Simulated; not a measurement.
## WO3: O-17 NMR of the central transition

Cell: an entry of the Crystallography Open Database (COD), atoms as given.

Space group P4/ncc:1 (No. 130); a = 5.2885, c = 7.8626 Å.

```
site  Wyckoff  site symmetry       x       y       z
   W       4c            4..  0.5000  0.0000  0.2832
  O5       8f            ..2  0.2251  0.7749  0.2500
 O13       4c            4..  0.5000  0.0000  0.0030
```

One atom of each set is listed.

Level of theory: DFT, PBE, plane waves and PAW, scalar-relativistic, 420 eV cutoff, Γ-centred 5×5×3 k-points, Fermi–Dirac smearing 0.02 eV.

O-17 has I = 5/2 and Q = -25.58 mb (Pyykkö 2018); at 16.4 T its Larmor frequency is ν₀ = 94.7 MHz. Only the quadrupole interaction is simulated: positions count from each site's isotropic chemical shift, and J coupling is left out, as are shift anisotropy and dipolar coupling, which fast spinning averages.

Simulated pattern of one O site (fast magic-angle spinning, Gaussian broadening 0.03 kHz):

```csv
offset (kHz),height
-1.406,0
-1.344,5
-1.283,8
-1.222,9
-1.160,9
-1.099,10
-1.038,14
-0.976,33
-0.915,38
-0.854,44
-0.792,62
-0.731,100
-0.669,72
-0.608,66
-0.547,65
-0.485,69
-0.424,80
-0.363,99
-0.301,71
-0.240,59
-0.178,52
-0.117,47
-0.056,16
0.006,0
```

(1) Which |C_Q| and η does the pattern imply?

Results:

(1) The pattern spans 1.28 kHz before broadening and its centre of gravity is at -0.554 kHz, which fixes P_Q; the places of the horns and steps fix η. That gives P_Q = 2.96 MHz, |C_Q| = 2.88 MHz and η = 0.41, the values that the calculation gives site O5 (2 W at 1.90 Å, angle 169°). The other sites have |C_Q| = 0.768 MHz. The sign of C_Q can't be read from the pattern.

The calculated pressure of 7 GPa (PBE) comes largely from the unrelaxed atoms: it is 2.1 GPa once they are relaxed in the same cell. The largest force is 1.1 eV/Å, so the atoms aren't at the calculated equilibrium and relaxing them would move these values. Without spin–orbit coupling the gradients at and beside W can be off by some per cent, at some sites by more.

Run times: of two timed runs behind this (inputs of 16 atoms), the shorter took 8.3 s of wall time and the longer 32 s, on 4 threads of Intel Xeon Platinum 8259CL (Skylake/Cascade Lake). Launch command: `dft run input.yaml --threads 4 --pin off --max-ram 8192MiB --backend cpu --events-out ev --progress --plain --runs-dir out`. The hosts were shared, so the times are rough. The program was a development build.
